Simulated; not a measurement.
## TaP: single point with PBE0

TaP:

```
CELL_PARAMETERS angstrom
-1.66250 1.66250 5.70070
1.66250 -1.66250 5.70070
1.66250 1.66250 -5.70070
ATOMIC_POSITIONS crystal
Ta 0.74958 0.74958 0.00000
Ta 0.49958 0.99958 0.50000
P 0.16642 0.16642 0.00000
P 0.91642 0.41642 0.50000
```

The cell is a database's computed one.

```
Program             : unnamed code
Task                : single point
Functional          : PBE0
Potentials or basis : built-in PAW
Cutoff              : 420 eV (not typed: the program's choice for these potentials)
k mesh              : 8 × 8 × 8
Occupations         : fermi-dirac, width 0.05 eV
Spin                : no spin polarisation
```

- Pressure: -2.4 GPa
- Largest force: 0.006 eV/Å
- Band gap on the k mesh: none (metal or under the smearing width)

Forces on the atoms (eV/Å):
```
Ta   0.000  0.000 -0.006
Ta   0.000  0.000 -0.006
P    0.000  0.000  0.006
P    0.000  0.000  0.006
```

Stress tensor (GPa, compression positive):
```
-2.70  0.00  0.00
 0.00 -2.70  0.00
 0.00  0.00 -1.73
```

Levels at points of the mesh, in eV from the Fermi level:
```tsv
k point	band 16	band 17	band 18	band 19	band 20	band 21
(0.00, 0.00, 0.00)	-2.91	-2.52	-2.52	1.58	2.63	3.17
(0.00, 0.00, -0.50)	-4.46	-1.96	-1.96	4.28	4.28	4.52
(0.00, -0.50, 0.00)	-3.46	-2.60	-0.81	0.37	2.04	3.20
(-0.50, -0.50, -0.50)	-4.07	-1.73	-1.73	2.05	2.05	3.55
```

Wall time 110 s on 1 × NVIDIA H100 80GB HBM3 with 2 threads of AMD EPYC 7R13 Processor (Zen 3), on a shared host, peak memory 6.3 GiB.

Caveat: the PAW data sets come from PBE, with cores solved anew for the run's functional, which leaves a small shift of forces and pressure; the thresholds are loose for stress. Spin-orbit coupling is left out, which matters for the levels of Ta.
